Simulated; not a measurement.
TiRu under changes of volume

One of the cells (14.425 Å³/atom); the others are scaled copies at fixed shape and fractional positions:

```
CELL_PARAMETERS angstrom
3.06700 0.00000 0.00000
0.00000 3.06700 0.00000
0.00000 0.00000 3.06700
ATOMIC_POSITIONS crystal
Ru 0.00000 0.00000 0.00000
Ti 0.50000 0.50000 0.50000
```

| Quantity | Value |
| --- | --- |
| Program | unnamed code |
| Functional | PBEsol |
| Potentials or basis | all-electron LAPW, scalar-relativistic |
| Cutoff | 270 eV (chosen from the basis error) |
| Basis error allowed | 0.001 eV/atom |
| k mesh | 9 × 9 × 9 |
| Occupations | fermi-dirac, width 0.05 eV |
| Spin | no spin polarisation |

```tsv
volume (Å³/atom)	energy over the lowest point (meV/atom)	pressure (GPa)
13.559	18.94	10.8
13.848	4.61	5.1
14.136	0.00	0.0
14.425	4.11	-4.6
14.713	?	?
15.002	34.98	-12.3
15.290	60.19	-15.6
```

Task: What does the run at 14.713 Å³/atom give?

Result: Energy over the lowest point 16.04 meV/atom; pressure -8.6 GPa.

Worked out: A Birch-Murnaghan fit of order 3 (a polynomial in V^(-2/3)) to the other rows has its minimum at 14.14 Å³/atom with B0 = V·E''(V) = 236 GPa and B' = 4.3. It gives 16.00 meV/atom at 14.713 Å³/atom, against the run's 16.04, and -dE/dV = -8.6 GPa, against -8.6.

Energies are extrapolated to zero smearing.

Time and hardware: 7 timed runs behind this (PBEsol single point; inputs of 2 atoms) took 10 to 11 s of wall time each (median 11 s), on one thread of Arm Neoverse V1. Launch command: `dft run input.yaml --threads 1 --pin off --max-ram 3072MiB --backend cpu --events-out ev --progress --plain --runs-dir out`. The hosts were shared, so the times are rough. The program was a development build.
